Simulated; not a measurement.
Runs of the program on TlI. Symmetry: Pm-3m, No. 221, cubic system. Conventional cell: a = 4.198 Å, b = 4.198 Å, c = 4.198 Å, α = 90.00°, β = 90.00°, γ = 90.00°. Tl (site symmetry m-3m) has 8 I at 3.64 Å as nearest neighbours. Around I (site symmetry m-3m) lie 8 Tl at 3.64 Å.

```csv
task,level,potentials or basis,spin,k mesh,cutoff (eV),smearing,sphere radius (all atoms),other functionals evaluated on the density,basis error allowed,other keys,mesh quality,gap on the mesh (eV),pressure (GPa)
single point,PBE,all-electron PAW datasets made for the crystal,"collinear, ferromagnetic start",6 × 6 × 6,260,fermi-dirac 0.05 eV,-,-,-,-,not flagged,1.62,1.2
single point,rPW86-PBE+D3(BJ),"all-electron LAPW, scalar-relativistic",off,6 × 6 × 6,358,methfessel-paxton 0.01 eV,1.272 Å,"PBE, PBEsol, RPBE",0.0005 eV/atom,hamiltonian.pseudopotentials.lapw.muffin_tin_radii = 1.272,not flagged,1.57,1.1
elastic constants,PBEsol+D4,"all-electron LAPW, scalar-relativistic",off,4 × 4 × 4,127,fermi-dirac 0.05 eV,-,-,0.002 eV/atom,-,not flagged,(b),(a)
single point,PBE,"all-electron LAPW, scalar-relativistic",off,4 × 4 × 4,116,fermi-dirac 0.02 eV,-,-,0.002 eV/atom,-,not flagged,1.68,1.4
```

Alike in all rows: cell as given.

**Question.** Fill in the values left out.

**Answer.** (a) 0.4; (b) 1.59.

Caveats: spin-orbit coupling is left out, which as a rule narrows the gap of such compounds by several tenths of an eV; the starting moments weren't kept (some runs).

A k mesh can miss the band edges, and the runs leave out spin-orbit coupling on I, Tl.

The runs don't all hold the same shells in valence.

Wall-clock times with 2 atoms in the input: PBE single point (2 runs), 3.4 to 22 s each; rPW86-PBE+D3(BJ) single point, 25 s; PBEsol+D4 elastic-constant run, 30 s. They ran on one thread of Intel Xeon Platinum 8488C (Sapphire Rapids). Launch command: `dft run input.yaml --threads 1 --pin off --max-ram 2560MiB --backend cpu --events-out ev --progress --plain --runs-dir out`. The times give a sense of scale, and aren't a controlled comparison. The hosts were shared, and the program was a development build.
